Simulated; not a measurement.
LiTaO3:

```
Ta O Li
1.0
     2.57700    1.48783    4.59433
    -2.57700    1.48783    4.59433
     0.00000   -2.97566    4.59433
Ta O Li
2 6 2
Direct
  0.49910 0.49910 0.49910
  0.99910 0.99910 0.99910
  0.13630 0.77357 0.38073
  0.77357 0.38073 0.13630
  0.38073 0.13630 0.77357
  0.88073 0.27357 0.63630
  0.63630 0.88073 0.27357
  0.27357 0.63630 0.88073
  0.21920 0.21920 0.21920
  0.71920 0.71920 0.71920
```

Base run:

```yaml
Program: an electronic-structure code
Functional: PBE
Potentials_or_basis: built-in PAW
Cutoff: "420 eV (not typed: the program's choice for these potentials)"
k_mesh: 5 × 5 × 5
Occupations: fermi-dirac, width 0.05 eV
Spin: no spin polarisation
Hubbard_terms: Ta d U = 5 eV
```

Its results: band gap on the k mesh 4.54 eV, indirect (least direct gap 4.56 eV); pressure 7.6 GPa; largest force 0.514 eV/Å.

Question: The run is repeated on the same cell with these changes: hubbard terms from Ta d U = 5 eV to Ta d U = 3 eV. What comes out?

Answer: Band gap on the k mesh 4.26 eV, indirect (least direct gap 4.28 eV); pressure 6.5 GPa; largest force 0.367 eV/Å.

Caveats: odd divisions of the mesh miss points on the zone boundary, where band edges often lie, so the gap on the mesh can be too wide; spin-orbit coupling is left out, which moves the levels of the heavy elements.

A k mesh can miss the band edges.

Time and hardware: of two timed runs behind this (inputs of 10 atoms), the shorter needed 9.4 s of wall time and the longer 9.9 s, on 4 threads of Arm Neoverse V2. Launch command: `dft run input.yaml --threads 4 --pin off --max-ram 11264MiB --backend cpu --events-out ev --progress --plain --runs-dir out`. The hosts were shared, and the program was a development build.
